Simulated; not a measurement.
Input of a run:

The input input.yaml:

```yaml
crystal:
  lattice:
    - [3.170173017, 0.0, 0.0]
    - [-1.5850865085, 2.7454503671, 0.0]
    - [0.0, 0.0, 13.6952021]
  atoms:
    - { symbol: Sn, position: [0.6666666667, 0.3333333333, 0.25] }
    - { symbol: Sn, position: [0.3333333333, 0.6666666667, 0.75] }
    - { symbol: Ti, position: [0.6666666667, 0.3333333333, 0.91865634] }
    - { symbol: Ti, position: [0.6666666667, 0.3333333333, 0.58134366] }
    - { symbol: Ti, position: [0.3333333333, 0.6666666667, 0.41865634] }
    - { symbol: Ti, position: [0.3333333333, 0.6666666667, 0.08134366] }
    - { symbol: C, position: [0.0, 0.0, 0.5] }
    - { symbol: C, position: [0.0, 0.0, 0.0] }
hamiltonian:
  xc: r2scan
  pseudopotentials: { kind: paw }
kpoints:
  mp_grid: { grid: [10, 10, 2] }
scf:
  occupations: { method: fermi_dirac, width: 0.05 }
output:
  forces: true
  stress: true
  eigenvalues: true
  write_density: true
  write_potential: true
  elf: true
  volumetric_format: npy
relax:
  f_tol: 0.01
  max_steps: 40
  cell: { stress_tol: 0.05 }
```

Potentials or basis: built-in PAW.

Run with:

```console
$ dft run input.yaml --threads 4 --pin off --max-ram 11264MiB --backend cpu --events-out ev --progress --plain --runs-dir out
```

What does it give for the relaxed volume?

14.87 Å³/atom.

What does it give for the band gap on the k mesh?

None (metal or under the smearing width).

Final structure:
```cif
data_structure
_symmetry_space_group_name_H-M 'P 1'
_symmetry_Int_Tables_number 1
_cell_length_a 3.1629
_cell_length_b 3.1629
_cell_length_c 13.7340
_cell_angle_alpha 90.000
_cell_angle_beta 90.000
_cell_angle_gamma 120.000
_cell_volume 118.99
loop_
_atom_site_label
_atom_site_type_symbol
_atom_site_fract_x
_atom_site_fract_y
_atom_site_fract_z
_atom_site_occupancy
Sn1 Sn 0.66667 0.33333 0.25000 1
Sn2 Sn 0.33333 0.66667 0.75000 1
Ti1 Ti 0.66667 0.33333 0.91891 1
Ti2 Ti 0.66667 0.33333 0.58109 1
Ti3 Ti 0.33333 0.66667 0.41891 1
Ti4 Ti 0.33333 0.66667 0.08109 1
C1 C 0.00000 0.00000 0.50000 1
C2 C 0.00000 0.00000 0.00000 1
```

Caveat: the PAW data sets come from PBE, with cores solved anew for the run's functional, which leaves a small shift of forces and pressure.

The r2SCAN cell relaxation behind this (8 atoms in its input) took 61 s of wall time on 4 threads of Intel Xeon at 2.5 GHz (Skylake/Cascade Lake), with a peak memory of 0.93 GiB. The host was shared, and the program was a development build.
